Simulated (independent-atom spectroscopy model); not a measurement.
# K₂HfF₆: microprobe k-ratios

Material: K₂HfF₆, density 4.875 g/cm³ (from a DFT-relaxed cell). k-ratios are calculated against notional pure-element standards by Monte Carlo with 8000 tracks; absorption is included, secondary fluorescence is not, and H to Be give no line. Absorption of lines under 1 keV comes from tables that are poor there, so their k-ratios are uncertain by tens of per cent; lines near an edge of the matrix are ill-defined too.

Input settings:

```yaml
task: "epma"
elements: ["K", "Hf", "F"]
counts: [2, 1, 6]
density: 4.875   # g/cm^3
beam_energy: 15.0   # keV
take_off_angle: 40   # deg
```

Beam 15 keV at normal incidence, take-off angle 40°.

```tsv
line	mass share (%)	k-ratio	k / mass fraction	escaping fraction	mean depth (nm)
K Kα	21.1	0.201	0.95	0.83	340
Hf Lα	48.2	0.379	0.79	0.98	220
F Kα	30.8	0.153	0.50	0.32	390
```

Run: 0.55 s of CPU time on 1 thread of Intel(R) Xeon(R) Processor @ 2.60GHz (shared host), peak memory 0.87 GiB. The time includes the standards where they had not yet been cached.
